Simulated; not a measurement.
# Bi2Pd (Urvantsevite) (I4/mmm): a series of runs

Runs on Bi2Pd (Urvantsevite). Level: PBE. Tasks: single point.

All numbers are computed with an electronic-structure code; they aren't measurements. Logs are shortened: lines on timing, memory, paths and dates and some standing lists are left out, and cuts for length are marked.

## (1) The structure

The structure is tetragonal, space group I4/mmm (No. 139). The conventional cell has a = 3.362 Å, b = 3.362 Å, c = 12.983 Å, α = 90.00°, β = 90.00°, γ = 90.00°. Around Bi (site symmetry 4mm) lie 4 Pd at 2.97 Å and 4 Bi at 3.36 Å. Pd (site symmetry 4/mmm) has 8 Bi at 2.97 Å and 4 Pd at 3.36 Å as nearest neighbours.

## (2) Single point, PBE

The input, input.yaml:

```yaml
crystal:
  lattice:
    - [-1.681, 1.681, 6.4915]
    - [1.681, -1.681, 6.4915]
    - [1.681, 1.681, -6.4915]
  atoms:
    - { symbol: Bi, position: [0.637, 0.637, 0.0] }
    - { symbol: Bi, position: [0.363, 0.363, 0.0] }
    - { symbol: Pd, position: [0.0, 0.0, 0.0] }
hamiltonian:
  xc: pbe
  pseudopotentials: { kind: paw }
kpoints:
  mp_grid: { grid: [11, 11, 11] }
scf:
  occupations: { method: gaussian, width: 0.018 }
output:
  forces: true
  stress: true
  eigenvalues: true
```

Potentials or basis: built-in PAW.

Command:

```console
> dft run input.yaml --threads 2 --pin off --max-ram 5632MiB --backend cpu --events-out ev --progress --plain --runs-dir out
```

Output:

```text
Warning: RAYON_NUM_THREADS=2 ignored (pool sized by the plan → 2); use --threads N
basis.fft_grid_basis auto: the FFT boxes are laid along the combinations [[1, 0, 1], [0, 1, 1], [0, 0, 1]] of the cell's own vectors, 3.362, 3.362 and 6.913 Å long. The dense box has 24×24×48 points. Along the cell's own vectors, as sized, it would have 48×48×48, 4.00 times as many. Of the 16 symmetry operations that the crystal satisfies within crystal.symmetry.tolerance (time reversal apart; of a slab, those that keep its plane) the dense box along the cell's own vectors carries 16, and the one as laid loses 12 of those. basis.fft_grid_basis: typed keeps the cell's own vectors: state it where this run's energies or levels are differenced outside the engine with another run's, or held beside a run that keeps those vectors.
Engine: dft, x86_64-unknown-linux-gnu
Pseudopotentials: kind: paw
Pseudopotential: Bi, paw, valence charge 15, recommended cutoff 420 eV (normal), Bi.paw
Pseudopotential: Pd, paw, valence charge 18, recommended cutoff 420 eV (normal), Pd.paw
Functional definition: PBE
  parameter kappa = 0.804
  parameter beta = 0.06672455060314922
  exchange = pbe_x(kappa = kappa, mu = beta*pi^2/3)
  correlation = pbe_c(beta = beta)
Crystal: 3 atoms, lattice volume = 73.374 Å³
Basis set: ecut = 420 eV, 1425 PW (Γ), FFT grids on a1+a3, a2+a3, a3, exchange–correlation on 48×48×96 points (8 copies of the dense FFT grid, shifted against one another)
Bands: 29, of which v1, the nominal top of the filled ones, is band 24 counted from 1 (23 counted from 0)
Symmetry: 16 space group operations
Space group: I4/mmm (ITA 139), of the structure as read, at distance tolerance 4.2e-5 Å
k-points: 126 of 1331
Non-local potential: Bi, projectors of the file, l = 0: 2, l = 1: 2, l = 2: 2, l = 3: 2
Non-local potential: Pd, projectors of the file, l = 0: 2, l = 1: 2, l = 2: 2, l = 3: 1
PAW form: soft (Blöchl's): semilocal exchange-correlation on the pseudo side does not see the compensation charge
PAW one-centre angular grid: Bi, 590 points (default); XC on 64 Gauss nodes
PAW one-centre angular grid: Pd, 590 points (default); XC on 64 Gauss nodes
Initial density: superposition of atomic densities (neutral atoms: chi_scale 0, normalization atom), corrected by the library's trained network
Initial wavefunctions: pseudopotential atomic-orbital guess
Functional: x = pbe(κ = 0.804, μ = 0.2195149727645171), c = pbe(β = 0.06672455060314922)
SCF iter   1: F=—  HF=-31766.557663 eV  |F-HF|=—  |Δ(HF+E_count)|=         —  Δρ=2.07e-3  dr2=6.22e-3  ethr=1.77e-3  ⟨swp⟩=7.2  Hψ=15585  notcnv=0
preconditioner: auto → Resta (q_TF=auto, 2.542 Å⁻¹)  ε∞=3.5  [insulator: Δε(μ)=0.029 eV  Ē_g=17.300 eV  σ=0.018 eV  W_gap=0.74  n_scr=20 (ndim 8)  ℏωp=27.4 eV  f_vac=0.000  D(μ)=0.91/eV (n_scr^D=2)  ε∞_Penn≈3.5]
SCF iter   2: F=—  HF=-31766.558565 eV  |F-HF|=—  |Δ(HF+E_count)|=   9.02e-4  Δρ=1.09e-3  dr2=1.08e-3  ethr=1.30e-5  ⟨swp⟩=2.3  Hψ=6718  notcnv=0  defer=121
SCF iter   3: F=—  HF=-31766.558531 eV  |F-HF|=—  |Δ(HF+E_count)|=   3.43e-5  Δρ=2.32e-4  dr2=4.47e-5  ethr=2.25e-6  ⟨swp⟩=2.0  Hψ=4721  notcnv=0  defer=121
SCF iter   4: F=—  HF=-31766.558551 eV  |F-HF|=—  |Δ(HF+E_count)|=   2.03e-5  Δρ=4.46e-5  dr2=1.39e-6  ethr=9.31e-8  ⟨swp⟩=2.5  Hψ=5720  notcnv=0  defer=121
SCF iter   5: F=—  HF=-31766.558552 eV  |F-HF|=—  |Δ(HF+E_count)|=   4.36e-7  Δρ=1.46e-5  dr2=1.35e-7  ethr=2.89e-9  ⟨swp⟩=2.5  Hψ=6318  notcnv=0  defer=121
SCF iter   6: F=-31766.558552 eV  HF=-31766.558552 eV  |F-HF|=4.73e-11  |Δ(HF+E_count)|=   1.69e-8  Δρ=2.71e-6  dr2=4.93e-9  ethr=2.08e-10  ⟨swp⟩=8.6  Hψ=16487  notcnv=0
SCF 1 converged in 6 iterations: F = -31766.558552 eV  dr2 = 4.93e-9
SCF converged after 6 iterations
Free energy (F): -31766.558552 eV
Harris-Foulkes:  -31766.558552 eV  (|F-HF|=4.73e-11)
Internal energy: -31766.558409 eV  (E = F + TS)
E sigma→0 (E₀):  -31766.558480 eV
Entropy (-TS):   -0.000143 eV (-0.048 meV/atom)
Fermi energy:    14.432761 eV
--- Per-component energies (eV) ---
  E_band       = -336.779149
  E_kinetic    = 1121.211525
  E_local      = -5468.010272  (includes V_loc(G=0)·N_el)
  E_nonlocal   = 1338.535741
  E_hartree    = 2038.362010
  E_xc         = -472.641687
  E_vxc        = -501.972278  (∫ρ·V_xc dr)
  E_paw        = -25077.659802  (= ΣΔE_a)
  E_vpaw       = -903.266205  (= ΣTr[D̂ρ^β])
  E_aug_tail   = -0.000675  (compensation charges beyond the density's cutoff)
  E_ewald      = -5246.355248
  E_smearing   = -0.000143  (= −TS)
  E_closure    = -0.000000  (closes the sum)
  Σ components = -31766.558552   (vs F -31766.558552, Δ=0.00e0)
--- Forces (eV/Å), atoms counted from 1 ---
  atom   1  Bi     0.00000000     0.00000000     0.10086920
  atom   2  Bi     0.00000000     0.00000000    -0.10086920
  atom   3  Pd     0.00000000     0.00000000     0.00000000
  max |Σ_I F_I| component: 1.39e-17 eV/Å
--- Stress (GPa, compression-positive) ---
        3.264473      -0.000000       0.000000
       -0.000000       3.264473       0.000000
        0.000000      -0.000000       2.585203
  P = ⅓ Tr σ = 3.0380 GPa (30.380 kbar)
--- Band table (eV; the first three rows and the last of 126) ---
  k-point 0: bands = ["-70.2329", "-35.9979", "-35.9781", "-35.9781", "-8.8713", "-8.8621", "-8.7870", "-8.7327", "-8.6758", "-8.6758", "-8.6554", "-8.6554", "-8.6352", "-8.6240", "0.8499", "2.7467", "8.1577", "10.5430", "11.2755", "11.2755", "11.6267", "11.8817", "16.1094", "16.9295", "16.9295", "17.5817", "17.5817", "19.0447", "20.4571"]
  k-point 1: bands = ["-70.2327", "-35.9975", "-35.9798", "-35.9797", "-8.8464", "-8.8379", "-8.7777", "-8.7226", "-8.6817", "-8.6759", "-8.6668", "-8.6597", "-8.6439", "-8.6345", "1.0566", "2.8875", "8.4068", "10.5964", "11.1558", "11.3400", "11.6334", "11.7329", "15.2553", "15.6568", "16.2977", "16.6346", "17.4896", "20.5102", "21.9281"]
  k-point 2: bands = ["-70.2323", "-35.9967", "-35.9841", "-35.9840", "-8.7786", "-8.7722", "-8.7543", "-8.7007", "-8.6975", "-8.6948", "-8.6744", "-8.6709", "-8.6686", "-8.6612", "1.6563", "3.2998", "9.0729", "10.7476", "10.7981", "11.3121", "11.5248", "11.6347", "13.7117", "14.3793", "15.0298", "15.2666", "17.7109", "21.7232", "22.3123"]
  k-point 125: bands = ["-70.2328", "-35.9977", "-35.9799", "-35.9780", "-8.8637", "-8.8463", "-8.7897", "-8.7183", "-8.6967", "-8.6906", "-8.6454", "-8.6431", "-8.6344", "-8.6314", "1.6421", "1.7446", "10.0651", "10.5652", "10.9853", "11.3383", "11.8084", "12.0630", "12.5975", "15.2887", "16.1668", "17.7668", "19.1530", "20.7401", "21.4645"]
```

Run time: 4 s. Hardware: 2 threads of Intel Xeon Platinum 8488C (Sapphire Rapids), shared host; peak memory 0.54 GiB.

Results:

| Item | Value |
| --- | --- |
| Free energy | -31766.5586 eV |
| Pressure | 3.0 GPa |
| Largest force | 0.101 eV/Å |
| Band gap on the k mesh | none (metal or under the smearing width) |

Forces on the atoms (eV/Å):
```
Bi   0.000  0.000  0.101
Bi   0.000  0.000 -0.101
Pd   0.000  0.000  0.000
```

Stress tensor (GPa, compression positive):
```
3.26 0.00 0.00
0.00 3.26 0.00
0.00 0.00 2.59
```

Levels at points of the mesh, in eV from the Fermi level:
```tsv
k point	band 22	band 23	band 24	band 25	band 26	band 27
(0.00, 0.00, 0.00)	-2.55	1.68	2.50	2.50	3.15	3.15
```

Caveat: spin-orbit coupling is left out, which moves the levels of the heavy elements.

## (3) Single point, PBE

Edit input.yaml of step 2 so:

```diff
@@ -15,3 +15,3 @@
 scf:
-  occupations: { method: gaussian, width: 0.018 }
+  occupations: { method: gaussian, width: 0.019 }
 output:
```

Potentials or basis: built-in PAW.

Command:

```console
> dft run input.yaml --threads 2 --pin off --max-ram 5632MiB --backend cpu --events-out ev --progress --plain --runs-dir out
```

Output:

```text
Warning: RAYON_NUM_THREADS=2 ignored (pool sized by the plan → 2); use --threads N
basis.fft_grid_basis auto: the FFT boxes are laid along the combinations [[1, 0, 1], [0, 1, 1], [0, 0, 1]] of the cell's own vectors, 3.362, 3.362 and 6.913 Å long. The dense box has 24×24×48 points. Along the cell's own vectors, as sized, it would have 48×48×48, 4.00 times as many. Of the 16 symmetry operations that the crystal satisfies within crystal.symmetry.tolerance (time reversal apart; of a slab, those that keep its plane) the dense box along the cell's own vectors carries 16, and the one as laid loses 12 of those. basis.fft_grid_basis: typed keeps the cell's own vectors: state it where this run's energies or levels are differenced outside the engine with another run's, or held beside a run that keeps those vectors.
[... 9 set-up lines as earlier in the session ...]
Crystal: 3 atoms, lattice volume = 73.374 Å³
Basis set: ecut = 420 eV, 1425 PW (Γ), FFT grids on a1+a3, a2+a3, a3, exchange–correlation on 48×48×96 points (8 copies of the dense FFT grid, shifted against one another)
Bands: 29, of which v1, the nominal top of the filled ones, is band 24 counted from 1 (23 counted from 0)
[... 1 set-up line as earlier in the session ...]
[... 35 lines left out ...]
  E_vpaw       = -903.265593  (= ΣTr[D̂ρ^β])
  E_aug_tail   = -0.000675  (compensation charges beyond the density's cutoff)
  E_ewald      = -5246.355248
  E_smearing   = -0.000168  (= −TS)
  E_closure    = -0.000000  (closes the sum)
  Σ components = -31766.558560   (vs F -31766.558560, Δ=0.00e0)
--- Forces (eV/Å), atoms counted from 1 ---
  atom   1  Bi     0.00000000     0.00000000     0.10060297
  atom   2  Bi     0.00000000     0.00000000    -0.10060297
  atom   3  Pd     0.00000000     0.00000000    -0.00000000
  max |Σ_I F_I| component: 1.39e-17 eV/Å
--- Stress (GPa, compression-positive) ---
        3.264982       0.000000       0.000000
        0.000000       3.264982      -0.000000
        0.000000      -0.000000       2.585801
  P = ⅓ Tr σ = 3.0386 GPa (30.386 kbar)
--- Band table (eV; the first three rows and the last of 126) ---
  k-point 0: bands = ["-70.2329", "-35.9979", "-35.9782", "-35.9782", "-8.8712", "-8.8620", "-8.7870", "-8.7326", "-8.6757", "-8.6757", "-8.6554", "-8.6554", "-8.6352", "-8.6240", "0.8499", "2.7468", "8.1577", "10.5429", "11.2755", "11.2755", "11.6267", "11.8816", "16.1094", "16.9295", "16.9295", "17.5817", "17.5817", "19.0447", "20.4570"]
  k-point 1: bands = ["-70.2327", "-35.9976", "-35.9798", "-35.9798", "-8.8464", "-8.8379", "-8.7777", "-8.7226", "-8.6817", "-8.6759", "-8.6667", "-8.6596", "-8.6439", "-8.6345", "1.0566", "2.8875", "8.4069", "10.5964", "11.1558", "11.3400", "11.6334", "11.7329", "15.2553", "15.6568", "16.2978", "16.6346", "17.4896", "20.5102", "21.9281"]
  k-point 2: bands = ["-70.2323", "-35.9967", "-35.9842", "-35.9841", "-8.7786", "-8.7722", "-8.7543", "-8.7007", "-8.6975", "-8.6947", "-8.6743", "-8.6709", "-8.6685", "-8.6612", "1.6563", "3.2998", "9.0729", "10.7476", "10.7981", "11.3120", "11.5248", "11.6347", "13.7117", "14.3793", "15.0298", "15.2666", "17.7109", "21.7232", "22.3123"]
  k-point 125: bands = ["-70.2328", "-35.9977", "-35.9799", "-35.9780", "-8.8636", "-8.8462", "-8.7897", "-8.7183", "-8.6967", "-8.6906", "-8.6454", "-8.6431", "-8.6344", "-8.6314", "1.6421", "1.7446", "10.0651", "10.5652", "10.9853", "11.3383", "11.8084", "12.0630", "12.5975", "15.2887", "16.1668", "17.7668", "19.1530", "20.7401", "21.4645"]
```

Wall time 4 s (2 threads of Intel Xeon Platinum 8488C (Sapphire Rapids), shared host); peak memory 0.55 GiB.

What came out:

* Free energy: -31766.5586 eV
* Pressure: 3.0 GPa
* Largest force: 0.101 eV/Å
* Band gap on the k mesh: none (metal or under the smearing width)

Forces on the atoms (eV/Å):
```
Bi   0.000  0.000  0.101
Bi   0.000  0.000 -0.101
Pd   0.000  0.000  0.000
```

Caveat: spin-orbit coupling is left out, which moves the levels of the heavy elements.

## (4) Single point, PBE

Edit input.yaml of step 3 so:

```diff
@@ -15,3 +15,3 @@
 scf:
-  occupations: { method: gaussian, width: 0.019 }
+  occupations: { method: gaussian, width: 0.02 }
 output:
```

Command:

```console
> dft run input.yaml --threads 2 --pin off --max-ram 5632MiB --backend cpu --events-out ev --progress --plain --runs-dir out
```

Wall time 3.9 s (2 threads of Intel Xeon Platinum 8488C (Sapphire Rapids), shared host); peak memory 0.55 GiB.

The run converged. Its results:

- Free energy: -31766.5586 eV
- Pressure: 3.0 GPa
- Largest force: 0.100 eV/Å
- Band gap on the k mesh: none (metal or under the smearing width)

Forces in eV/Å, atoms in the order of the input:
```
Bi   0.000  0.000  0.100
Bi   0.000  0.000 -0.100
Pd   0.000  0.000  0.000
```

Stress tensor (GPa, compression positive):
```
3.27 0.00 0.00
0.00 3.27 0.00
0.00 0.00 2.59
```

Levels at points of the mesh, in eV from the Fermi level:
```tsv
k point	band 22	band 23	band 24	band 25	band 26	band 27
(0.00, 0.00, 0.00)	-2.55	1.68	2.50	2.50	3.15	3.15
```

Caveat: spin-orbit coupling is left out, which moves the levels of the heavy elements.

## (5) Single point, PBE

Edit input.yaml of step 4 so:

```diff
@@ -15,3 +15,3 @@
 scf:
-  occupations: { method: gaussian, width: 0.02 }
+  occupations: { method: gaussian, width: 0.021 }
 output:
```

Command:

```console
> dft run input.yaml --threads 2 --pin off --max-ram 5632MiB --backend cpu --events-out ev --progress --plain --runs-dir out
```

Wall time 3.9 s (2 threads of Intel Xeon Platinum 8488C (Sapphire Rapids), shared host); peak memory 0.55 GiB.

Results (log left out):

| Quantity | Value |
| --- | --- |
| Free energy | -31766.5586 eV |
| Pressure | 3.0 GPa |
| Largest force | 0.100 eV/Å |
| Band gap on the k mesh | none (metal or under the smearing width) |

Forces in eV/Å, atoms in the order of the input:
```
Bi   0.000  0.000  0.100
Bi   0.000  0.000 -0.100
Pd   0.000  0.000  0.000
```

Stress tensor (GPa, compression positive):
```
3.27 0.00 0.00
0.00 3.27 0.00
0.00 0.00 2.59
```

Levels at points of the mesh, in eV from the Fermi level:
| k point | band 20 | band 21 | band 22 | band 23 | band 24 | band 25 | band 26 | band 27 | band 28 | band 29 |
| --- | --- | --- | --- | --- | --- | --- | --- | --- | --- | --- |
| (0.00, 0.00, 0.00) | -3.16 | -2.81 | -2.55 | 1.68 | 2.50 | 2.50 | 3.15 | 3.15 | 4.61 | 6.02 |

Caveat: spin-orbit coupling is left out, which moves the levels of the heavy elements.

## (6) The runs side by side

| smearing | gap on the mesh (eV) | pressure (GPa) | largest force (eV/Å) |
| --- | --- | --- | --- |
| gaussian 0.018 eV | none | 3.0 | 0.10 |
| gaussian 0.019 eV | none | 3.0 | 0.10 |
| gaussian 0.02 eV | none | 3.0 | 0.10 |
| gaussian 0.021 eV | none | 3.0 | 0.10 |

Alike in all rows: task single point; level PBE; potentials or basis built-in PAW; no spin polarisation; cell as given; k mesh 11 × 11 × 11; cutoff (eV) 420.

Every run on the cell as given and a fine mesh finds a metal.

Caveats: spin-orbit coupling is left out, which moves the levels of the heavy elements.

Total energies depend on the potentials used, so only differences within one code and one set of settings carry meaning.
